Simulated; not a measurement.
Runs of the program on SiS2. It takes space group Ibam (No. 72, orthorhombic). The conventional cell has a = 5.564 Å, b = 9.545 Å, c = 5.552 Å, α = 90.00°, β = 90.00°, γ = 90.00°. Around S (site symmetry m) lie 2 Si at 2.13 Å. Si (site symmetry 222) is surrounded by 4 S at 2.13 Å.

```tsv
task	level	cell	cutoff (eV)	points for each segment of the path	gap on the mesh (eV)	pressure (GPa)	largest force (eV/Å)
band structure	PBE	as given	420	14	2.78	(c)	0.28
band structure	LDA	as given	420	14	2.57	-0.9	(b)
relaxation of cell and atoms	LDA	relaxed	420	-	2.50	0.0	-
band structure	PBEsol	as given	420	14	2.69	0.7	0.18
band structure	r2SCAN	as given	500	14	3.17	(a)	0.01
```

Alike in all rows: potentials or basis built-in PAW; no spin polarisation; k mesh 7 × 7 × 7; smearing fermi-dirac 0.05 eV.

**Question.** Estimate the missing entries.

**Answer.** (a) 0.5; (b) 0.02; (c) 2.4.

Caveats: the PAW data sets come from PBE, with cores solved anew for the run's functional, which leaves a small shift of forces and pressure (some runs); odd divisions of the mesh miss points on the zone boundary, where band edges often lie, so the gap on the mesh can be too wide (some runs); the plane-wave basis is chosen anew once the cell has moved, so the energies of steps on either side of that aren't comparable (some runs).

A k mesh can miss the band edges.

Wall-clock times with 6 atoms in the input: PBE band structure, 41 s; PBEsol band structure, 45 s; LDA band structure, 58 s; r2SCAN band structure, 1.9 min; LDA cell relaxation, 2.5 min. They ran on 2 threads of Intel Xeon at 2.5 GHz (Skylake/Cascade Lake). This isn't a like-for-like benchmark. The hosts were shared, and the program was a development build.
